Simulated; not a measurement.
# ZrO2 (P2_1/c): F in place of O, part 2 of 3

What happens around F in place of O in ZrO2 (P2_1/c)? The defect sits in a supercell of 24 host atoms, whose cell is held, in several charge states.

DFT PBEsol, scalar-relativistic, plane waves, PAW. Earlier steps stand in the parts before.

## (4) The log goes on: F_O, charge +0, atoms relaxed at the host's cell

Output, continued:

```text
  atom   9  F      0.00146709     0.01304026     0.00722049
  atom  10  O      0.00308021     0.00471955     0.00337545
  atom  11  O     -0.00180335     0.00294112     0.00295161
  atom  12  O     -0.00884953     0.00389696     0.00171888
  atom  13  O      0.00166942     0.00125655    -0.00298237
  atom  14  O     -0.00327400    -0.00610786     0.00400225
  atom  15  O     -0.00493941     0.00366173     0.00081305
  atom  16  O      0.00224856    -0.00764657    -0.01064163
  atom  17  O     -0.00259997     0.00942760     0.00542726
  atom  18  O      0.00630040    -0.00321142     0.00293573
  atom  19  O     -0.00501276     0.00246251     0.00290370
  atom  20  O      0.00254037    -0.00472425    -0.00240313
  atom  21  O      0.00449113     0.00302821     0.00505004
  atom  22  O      0.00001697     0.00149611     0.00128376
  atom  23  O      0.00018370    -0.00481733    -0.00684738
  atom  24  O     -0.00256867     0.00376628    -0.00536485
  max |Σ_I F_I| component: 5.54e-5 eV/Å
--- Band table (eV; the first three rows and the last of 8) ---
  k-point 0 ↑: bands = ["-36.8125", "-36.7997", "-36.7646", "-36.7241", "-36.6346", "-36.6053", "-36.5861", "-36.5639", "-15.7587", "-15.4154", "-15.3757", "-15.2881", "-15.2607", "-15.2463", "-15.1876", "-15.1773", "-15.1412", "-15.0992", "-15.0775", "-15.0493", "-14.9426", "-14.8808", "-14.8378", "-14.8175", "-14.8005", "-14.7555", "-14.7390", "-14.7131", "-14.6871", "-14.6653", "-14.6198", "-14.5933", "-12.1488", "-6.4018", "-6.1898", "-6.0980", "-6.0448", "-5.9330", "-5.8055", "-5.7139", "-5.6954", "-5.3268", "-5.3018", "-5.2625", "-5.1731", "-5.1224", "-5.0542", "-5.0264", "4.4596", "4.8973", "5.3383", "5.8681", "5.9099", "5.9957", "6.0684", "6.3203", "6.3566", "6.4498", "6.6060", "6.6673", "6.7612", "6.8340", "6.8796", "6.9659", "7.1226", "7.2157", "7.3207", "7.3652", "7.4593", "7.5079", "7.6819", "7.7828", "7.9375", "8.0854", "8.1642", "8.3155", "8.4611", "8.5327", "8.6483", "8.6924", "8.7820", "8.8147", "9.0068", "9.1285", "9.2140", "9.3024", "9.4098", "9.4520", "9.5050", "9.5833", "9.6387", "9.7315", "9.8449", "9.8721", "9.9440", "10.0770", "14.3971", "14.5378", "14.6288", "14.7426", "15.0929", "15.2790", "15.3321", "15.3819", "15.6983", "15.8859", "15.9634", "15.9940", "16.0885", "16.2018", "16.2861", "16.3798", "16.4475", "16.4852", "16.5487", "16.7995", "17.0527", "17.4830", "17.5255", "17.6011", "17.6968"]
  k-point 1 ↑: bands = ["-36.8179", "-36.7938", "-36.7651", "-36.7242", "-36.6363", "-36.6035", "-36.5855", "-36.5645", "-15.8520", "-15.4378", "-15.3894", "-15.3311", "-15.2872", "-15.2513", "-15.2284", "-15.1557", "-15.1190", "-15.0298", "-15.0210", "-14.9837", "-14.9332", "-14.8678", "-14.8492", "-14.8033", "-14.7908", "-14.7419", "-14.7270", "-14.7145", "-14.6961", "-14.6405", "-14.6291", "-14.5929", "-12.1822", "-6.5671", "-6.3724", "-6.1458", "-5.9632", "-5.8839", "-5.8561", "-5.7654", "-5.7273", "-5.3091", "-5.2662", "-5.2016", "-5.1607", "-5.0387", "-4.9966", "-4.8768", "4.4598", "4.8501", "5.3328", "5.8458", "5.9743", "6.0289", "6.1335", "6.1938", "6.2693", "6.3442", "6.3969", "6.4962", "6.6245", "6.7189", "6.8437", "7.0048", "7.1733", "7.2603", "7.3145", "7.4570", "7.5940", "7.7592", "7.8493", "8.0112", "8.0702", "8.1552", "8.2844", "8.4180", "8.4454", "8.6137", "8.6540", "8.7351", "8.7911", "8.8846", "8.9313", "9.0364", "9.0858", "9.1485", "9.2940", "9.3935", "9.4195", "9.5117", "9.6137", "9.6735", "9.8286", "10.0006", "10.1184", "10.1392", "14.1894", "14.6675", "14.7174", "14.8181", "14.9720", "15.1462", "15.3016", "15.4556", "15.5727", "15.6727", "15.7809", "15.9421", "16.0139", "16.1552", "16.2429", "16.3350", "16.5254", "16.6429", "16.6877", "16.8503", "17.0297", "17.1137", "17.3262", "17.4752", "17.6353"]
  k-point 2 ↑: bands = ["-36.8134", "-36.7999", "-36.7642", "-36.7241", "-36.6337", "-36.6051", "-36.5863", "-36.5640", "-15.7705", "-15.4559", "-15.4250", "-15.3506", "-15.3313", "-15.2786", "-15.2373", "-15.1863", "-15.1034", "-15.0666", "-14.9727", "-14.9384", "-14.9053", "-14.8622", "-14.8284", "-14.8057", "-14.7829", "-14.7782", "-14.7461", "-14.7018", "-14.6755", "-14.6703", "-14.6239", "-14.5910", "-12.1496", "-6.5955", "-6.4257", "-6.1573", "-5.9873", "-5.9109", "-5.8610", "-5.7723", "-5.7324", "-5.2749", "-5.2349", "-5.1468", "-5.1162", "-5.0361", "-4.9799", "-4.9042", "4.4626", "4.8899", "5.3115", "5.8397", "5.9489", "5.9802", "6.0597", "6.1738", "6.2390", "6.2950", "6.4493", "6.5267", "6.6580", "6.7376", "6.9345", "6.9995", "7.1253", "7.1676", "7.3398", "7.4562", "7.6327", "7.8615", "7.8943", "8.0236", "8.0598", "8.1557", "8.3135", "8.3636", "8.4514", "8.5552", "8.5948", "8.6859", "8.7712", "8.8918", "8.9616", "8.9769", "9.1018", "9.1599", "9.2695", "9.3391", "9.4408", "9.5252", "9.6354", "9.7731", "9.8508", "10.0269", "10.0760", "10.2188", "14.1770", "14.6794", "14.7384", "14.8737", "14.9398", "15.1916", "15.2454", "15.4316", "15.5568", "15.7190", "15.7528", "15.9407", "16.0216", "16.1607", "16.2957", "16.3096", "16.4978", "16.6062", "16.7792", "16.8889", "16.9901", "17.2275", "17.3092", "17.4729", "17.5972"]
  k-point 3 ↓: bands = ["-36.8188", "-36.7940", "-36.7646", "-36.7241", "-36.6355", "-36.6032", "-36.5859", "-36.5646", "-15.8588", "-15.5002", "-15.4096", "-15.3611", "-15.3447", "-15.3041", "-15.2775", "-15.1635", "-15.0326", "-15.0177", "-14.9527", "-14.9152", "-14.8992", "-14.8449", "-14.8238", "-14.8059", "-14.7760", "-14.7446", "-14.7298", "-14.7136", "-14.6863", "-14.6418", "-14.6281", "-14.5997", "-12.1830", "-6.7743", "-6.3433", "-6.2060", "-6.1207", "-5.9385", "-5.8725", "-5.8471", "-5.7887", "-5.1724", "-5.1275", "-5.1036", "-5.0601", "-4.9709", "-4.9214", "-4.8696", "4.4523", "4.8433", "5.2647", "5.6764", "5.7454", "6.0047", "6.0608", "6.1833", "6.2676", "6.4594", "6.5448", "6.5748", "6.6406", "6.6861", "6.9126", "7.0006", "7.1525", "7.3496", "7.4449", "7.5060", "7.6155", "7.7129", "7.8662", "7.9394", "8.0530", "8.1763", "8.2248", "8.3676", "8.4381", "8.5618", "8.5831", "8.7180", "8.7625", "8.8454", "8.9329", "9.0496", "9.1670", "9.2431", "9.3089", "9.4348", "9.5064", "9.5811", "9.6325", "9.7395", "9.8853", "9.9554", "10.0151", "10.3833", "14.3243", "14.4754", "14.5649", "14.6985", "15.1141", "15.1945", "15.2914", "15.3077", "15.4266", "15.5319", "15.8169", "15.8875", "15.9988", "16.1491", "16.2272", "16.3912", "16.5502", "16.6302", "16.7908", "16.8924", "16.9553", "17.0509", "17.1108", "17.2099", "17.5658"]
--- Relaxed structure (5 steps of the walk, 5 accepted, 0 SCFs on fresh bases) ---
  F+E_penalty+E_count = -42284.49438887 eV   max|allowed force component| = 1.304e-2 eV/Å
  atoms:
    - { symbol: Zr, position: [0.7952068669391145, 0.017234106074420774, 0.07416534412108677] }
    - { symbol: Zr, position: [0.791277631239825, 0.5113167921703142, 0.5552040808468877] }
    - { symbol: Zr, position: [0.287627430121866, 0.5511876494967545, 0.007473040660734259] }
    - { symbol: Zr, position: [0.29285660259483154, 0.0567769761245583, 0.5145541620993496] }
    - { symbol: Zr, position: [0.7011175852420362, 0.939330889891812, 0.4737227760411664] }
    - { symbol: Zr, position: [0.7077408627588947, 0.443559744875164, 0.9841624336255714] }
    - { symbol: Zr, position: [0.2094576706509765, 0.488446782110175, 0.44064029408605454] }
    - { symbol: Zr, position: [0.2230477063676916, 0.9857649262588468, 0.9497992344843986] }
    - { symbol: F, position: [0.8410597326568487, 0.9734194290883103, 0.8072474179498712] }
    - { symbol: O, position: [0.8452645711282895, 0.4754871675089405, 0.30231733707740804] }
    - { symbol: O, position: [0.3540454163715599, 0.8078575627793576, 0.47965738895837456] }
    - { symbol: O, position: [0.3356396794129703, 0.2978112668339412, 0.9632062223691796] }
    - { symbol: O, position: [0.016024835777618616, 0.3568223446311488, 0.09923023598032116] }
    - { symbol: O, position: [0.016265124649375826, 0.8691443955383904, 0.6130670963779987] }
    - { symbol: O, position: [0.4846978164734092, 0.8976179586664921, 0.14546170816815962] }
    - { symbol: O, position: [0.48160495851141244, 0.39505569828995324, 0.6371516505933249] }
    - { symbol: O, position: [0.5169486223352224, 0.601306779127694, 0.3563012163983284] }
    - { symbol: O, position: [0.521303484888543, 0.09864166533649973, 0.8624798358656555] }
    - { symbol: O, position: [0.9844728630203733, 0.14574177246604686, 0.4019583455102309] }
    - { symbol: O, position: [0.9824042150550774, 0.6440388593958485, 0.8971765556530062] }
    - { symbol: O, position: [0.6514730152880394, 0.6958774679839634, 0.022079816248037232] }
    - { symbol: O, position: [0.6566514523300602, 0.19297521718698857, 0.5282520522093757] }
    - { symbol: O, position: [0.15364483544256294, 0.5300725771801001, 0.6923236440900964] }
    - { symbol: O, position: [0.1501670207434012, 0.024511970984279638, 0.19236811058538325] }
--- Löwdin populations: 24 sites ---
  site symbol       q [e]    m [muB]
     0     Zr     10.6601    -0.0000
     1     Zr     10.6410     0.0000
     2     Zr     10.6496     0.0000
     3     Zr     10.6320    -0.0000
     4     Zr     10.6411    -0.0000
     5     Zr     10.6503     0.0000
     6     Zr     10.6474    -0.0000
     7     Zr     10.6342     0.0000
     8      F      7.3960     0.0000
     9      O      6.6248     0.0000
    10      O      6.6195    -0.0000
    11      O      6.6244    -0.0000
    12      O      6.6680     0.0000
    13      O      6.6743     0.0000
    14      O      6.6185     0.0000
    15      O      6.6654     0.0000
    16      O      6.6692     0.0000
    17      O      6.6641     0.0000
    18      O      6.6386     0.0000
    19      O      6.6708     0.0000
    20      O      6.6225    -0.0000
    21      O      6.6245    -0.0000
    22      O      6.6138    -0.0000
    23      O      6.6325     0.0000
  spilling = 0.004235 (of n_electrons = 193.000000)
```

Wall time 45 s (8 threads of Arm Neoverse V1, shared host); peak memory 1.5 GiB.

Relaxation path:

| step | energy from step 1 (eV/cell) | largest force component (eV/Å) |
| --- | --- | --- |
| 1 | 0.0000 | 2.9652 |
| 2 | -0.5306 | 0.7131 |
| 3 | -0.6248 | 0.2373 |
| 4 | -0.6410 | 0.0776 |
| 5 | -0.6441 | 0.0130 |

Step 1 is the start.

The atom that moved most is Zr1, by 0.13 Å.

Result: free energy -42284.494 eV, no gap on the mesh, cell moment 0.00 μB.

Density in a lattice plane of the grid's cell (edges 6.73 and 7.31 Å, at 0.017 of the third edge), which holds Zr and O.

Ten even steps from ' ' (0.06 e/Å³) to '@' (7.86 e/Å³):
```
      ::====++--..            ......        
      ::====--..    ..::..            ..::..
      ..::::..    ..----..          --%%##::
                  ..::..          ::##@@++..
                                  ..----..  
                                            
                                            
          ..::::::                ....      
        ..--====--..          ..::--::..    
      ..--++====::          ..::====::..    
      ..--====::..          ..------..      
        ::::..              ........        
                                            
        ....                                
    ..==++--..                              
  ..++%%##--                        ......  
  ::++##==..            ..      ..--====::  
  ..::::..                    ..========::  
        ..::----..            ::========..  
      ..--++++==::            ::====--..    
```
Columns run along the first of these edges and rows up along the second, over one cell in 22 and 20 even steps from the bottom left corner. Atoms in the plane (fractional): Zr at (0.80, 0.07), O at (0.15, 0.19).

ELF in the same plane.

Values, 12 rows by 12 columns:
```
0.43 0.33 0.77 0.65 0.60 0.45 0.78 0.58 0.18 0.20 0.35 0.75
0.46 0.19 0.60 0.36 0.29 0.82 0.81 0.65 0.06 0.52 0.76 0.77
0.08 0.17 0.23 0.10 0.40 0.75 0.64 0.14 0.08 0.68 0.80 0.69
0.27 0.61 0.50 0.10 0.17 0.12 0.05 0.04 0.04 0.15 0.15 0.05
0.25 0.37 0.20 0.74 0.80 0.39 0.07 0.11 0.15 0.65 0.72 0.12
0.14 0.08 0.73 0.48 0.73 0.20 0.14 0.16 0.62 0.77 0.72 0.10
0.48 0.12 0.72 0.75 0.35 0.07 0.18 0.16 0.68 0.67 0.24 0.58
0.32 0.10 0.30 0.36 0.14 0.04 0.06 0.09 0.11 0.10 0.56 0.68
0.12 0.75 0.73 0.81 0.33 0.05 0.41 0.64 0.38 0.10 0.18 0.14
0.41 0.71 0.60 0.71 0.08 0.23 0.74 0.76 0.25 0.51 0.79 0.63
0.45 0.79 0.49 0.41 0.59 0.18 0.50 0.26 0.49 0.54 0.34 0.64
0.07 0.08 0.70 0.62 0.79 0.13 0.13 0.12 0.63 0.78 0.78 0.08
```
Columns run along the first of these edges and rows up along the second, over one cell in 12 and 12 even steps from the bottom left corner. Atoms in the plane (fractional): Zr at (0.80, 0.07), O at (0.15, 0.19).

Both are smooth fields of the valence electrons: close to the nuclei they are not physical.

Outside the cores ELF peaks at 0.84 in the shell around O, 0.6 Å from O; 0.82 in the shell around F, 0.6 Å from F.

## (5) Charge +1, atoms relaxed

The input, input.yaml:

```yaml
crystal:
  lattice:
    - [4.2511902076, 0.0, 5.2149596092]
    - [-5.128211332, 5.2112573427, 0.0073772858]
    - [-5.128211332, -5.2112573427, 0.0073772858]
  atoms:
    - { symbol: Zr, position: [0.7952068669, 0.0172341061, 0.0741653441] }
    - { symbol: Zr, position: [0.7912776312, 0.5113167922, 0.5552040808] }
    - { symbol: Zr, position: [0.2876274301, 0.5511876495, 0.0074730407] }
    - { symbol: Zr, position: [0.2928566026, 0.0567769761, 0.5145541621] }
    - { symbol: Zr, position: [0.7011175852, 0.9393308899, 0.473722776] }
    - { symbol: Zr, position: [0.7077408628, 0.4435597449, 0.9841624336] }
    - { symbol: Zr, position: [0.2094576707, 0.4884467821, 0.4406402941] }
    - { symbol: Zr, position: [0.2230477064, 0.9857649263, 0.9497992345] }
    - { symbol: F, position: [0.8410597327, 0.9734194291, 0.8072474179] }
    - { symbol: O, position: [0.8452645711, 0.4754871675, 0.3023173371] }
    - { symbol: O, position: [0.3540454164, 0.8078575628, 0.479657389] }
    - { symbol: O, position: [0.3356396794, 0.2978112668, 0.9632062224] }
    - { symbol: O, position: [0.0160248358, 0.3568223446, 0.099230236] }
    - { symbol: O, position: [0.0162651246, 0.8691443955, 0.6130670964] }
    - { symbol: O, position: [0.4846978165, 0.8976179587, 0.1454617082] }
    - { symbol: O, position: [0.4816049585, 0.3950556983, 0.6371516506] }
    - { symbol: O, position: [0.5169486223, 0.6013067791, 0.3563012164] }
    - { symbol: O, position: [0.5213034849, 0.0986416653, 0.8624798359] }
    - { symbol: O, position: [0.984472863, 0.1457417725, 0.4019583455] }
    - { symbol: O, position: [0.9824042151, 0.6440388594, 0.8971765557] }
    - { symbol: O, position: [0.6514730153, 0.695877468, 0.0220798162] }
    - { symbol: O, position: [0.6566514523, 0.1929752172, 0.5282520522] }
    - { symbol: O, position: [0.1536448354, 0.5300725772, 0.6923236441] }
    - { symbol: O, position: [0.1501670207, 0.024511971, 0.1923681106] }
  host:
    lattice:
      - [5.128211332, 0.0, -0.0073772858]
      - [0.0, 5.2112573427, 0.0]
      - [-0.8770211244, 0.0, 5.222336895]
    atoms:
      - { symbol: Zr, position: [0.7228106425, 0.9567564907, 0.7906128987] }
      - { symbol: Zr, position: [0.7228106425, 0.5432435093, 0.2906128987] }
      - { symbol: Zr, position: [0.2771893575, 0.4567564907, 0.7093871013] }
      - { symbol: Zr, position: [0.2771893575, 0.0432435093, 0.2093871013] }
      - { symbol: O, position: [0.0700263092, 0.1634336926, 0.8412523192] }
      - { symbol: O, position: [0.0700263092, 0.3365663074, 0.3412523192] }
      - { symbol: O, position: [0.5513853935, 0.2577270975, 0.0203441721] }
      - { symbol: O, position: [0.4486146065, 0.7577270975, 0.4796558279] }
      - { symbol: O, position: [0.5513853935, 0.2422729025, 0.5203441721] }
      - { symbol: O, position: [0.4486146065, 0.7422729025, 0.9796558279] }
      - { symbol: O, position: [0.9299736908, 0.6634336926, 0.6587476808] }
      - { symbol: O, position: [0.9299736908, 0.8365663074, 0.1587476808] }
total_charge: 1
basis:
  ecutwfc: 420
  xc_grid: 2
kpoints:
  mp_grid: { grid: [2, 2, 2], shift: [0.5, 0.5, 0.5] }
hamiltonian:
  xc: pbesol
scf:
  occupations: { method: gaussian, width: 0.02 }
output:
  forces: true
  stress: false
  eigenvalues: true
  charged_corrections:
    defect_position: [0.84125232, 0.96732985, 0.80389616]
    epsilon: [[23.2215, 0.0, 1.1992], [0.0, 21.386, 0.0], [1.1992, 0.0, 17.0449]]
  write_density: true
  write_potential: true
  elf: true
  volumetric_format: npy
relax:
  adjacent_minimum: "off"
  f_tol: 0.03
  max_steps: 40
```

Command:

```
$ dft run input.yaml --threads 8 --pin off --max-ram 16384MiB --backend cpu --events-out ev --progress --plain --runs-dir out
```

The log of the run, shortened:

```text
Warning: RAYON_NUM_THREADS=8 ignored (pool sized by the plan → 8); use --threads N
[...]
Pseudopotentials: kind: paw
Pseudopotential: Zr, paw, valence charge 12, recommended cutoff 420 eV (normal), Zr.paw
Pseudopotential: F, paw, valence charge 7, recommended cutoff 420 eV (normal), F.paw
Pseudopotential: O, paw, valence charge 6, recommended cutoff 420 eV (normal), O.paw
Functional definition: PBEsol
[...]
Crystal: 24 atoms, lattice volume = 279.061 Å³
[...]
relax step   4: F+E_penalty+E_count = -42298.73096688 eV  Δ(F+E_penalty+E_count) = -5.669e-3 eV  max|allowed force component| = 5.458e-2 eV/Å  Δτ_max = 0.0451 Å  (8 SCF iters, accepted)
[...]
relax step   5: F+E_penalty+E_count = -42298.73305680 eV  Δ(F+E_penalty+E_count) = -2.090e-3 eV  max|allowed force component| = 1.237e-2 eV/Å  Δτ_max = 0.0117 Å  (7 SCF iters, accepted)
SCF converged after 7 iterations
Free energy (F): -42298.733057 eV
[...]
E sigma→0 (E₀):  -42298.733057 eV
Fermi energy:    12.339474 eV
[...]
```

[end of part 2 of 3]
